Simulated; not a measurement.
Runs of the program on LuHg. The structure is cubic, space group Pm-3m (No. 221). Conventional cell: a = 3.607 Å, b = 3.607 Å, c = 3.607 Å, α = 90.00°, β = 90.00°, γ = 90.00°. Hg (site symmetry m-3m) is surrounded by 8 Lu at 3.12 Å. Lu (site symmetry m-3m) has 8 Hg at 3.12 Å as nearest neighbours.

```tsv
level	gap on the mesh (eV)	pressure (GPa)	relaxed volume (Å³/atom)
PBEsol+D3(BJ)	none	0.0	(a)
PBEsol+D3(BJ)-ATM	none	0.0	22.31
PBEsol	none	0.0	23.10
PBEsol+D4	none	0.0	22.69
```

Alike in all rows: task relaxation of cell and atoms; potentials or basis built-in PAW; no spin polarisation; cell relaxed; k mesh 7 × 7 × 7; cutoff (eV) 420; smearing fermi-dirac 0.05 eV.

Question: Fill in the values left out.

Answer: (a) 22.16.

Caveats: the plane-wave basis is chosen anew once the cell has moved, so the energies of steps on either side of that aren't comparable; the PAW data sets come from PBE, with cores solved anew for the run's functional, which leaves a small shift of forces and pressure; pairwise dispersion overbinds metals, which lowers pressure and volume (some runs).

A k mesh can miss the band edges, and the runs leave out spin-orbit coupling on Hg, Lu.

A gap of «none» marks a metal or a gap under the smearing width.

Run times: 4 timed runs behind this (inputs of 2 atoms) took 4 to 5.3 s of wall time each, on 2 threads of Arm Neoverse V2. Among them: PBEsol cell relaxation, 4 s; PBEsol+D3(BJ) cell relaxation, 5.1 s; PBEsol+D4 cell relaxation, 5.2 s. Each time covers all that its run computed. The hosts were shared, so the times are rough. The program was a development build.
